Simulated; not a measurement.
Input and command of a plane-wave DFT calculation:

```yaml
crystal:
  lattice:
    - [0.0516898323, 2.2973258793, 2.2973258793]
    - [2.2973258793, 0.0516898323, 2.2973258793]
    - [2.3490157116, 2.3490157116, 0.0]
  atoms:
    - { symbol: Zr, position: [0.0, 0.0, 0.0] }
    - { symbol: "N", position: [0.5, 0.5, 0.5] }
basis:
  ecutwfc: 420
kpoints:
  mp_grid: { grid: [22, 22, 22] }
hamiltonian:
  xc: pbe
scf:
  occupations: { method: gaussian, width: 0.15 }
output:
  forces: true
  stress: true
  eigenvalues: true
```

```bash
dft run input.yaml --threads 1 --pin off --max-ram 2560MiB --backend cpu --events-out ev --progress --plain --runs-dir out
```

Processor: AMD EPYC 7R13 Processor (Zen 3), 1 thread, on a host shared with other jobs.

Question: Estimate time, memory and problem size.

Answer: About 19 s on 1 thread of AMD EPYC 7R13 Processor (Zen 3), on a shared host, peak memory 0.78 GiB. It solves 13 bands at 1530 k points (the mesh reduced by the symmetry that the task leaves, which can be less than the crystal's) with about 495 plane waves, in 6 SCF iterations.
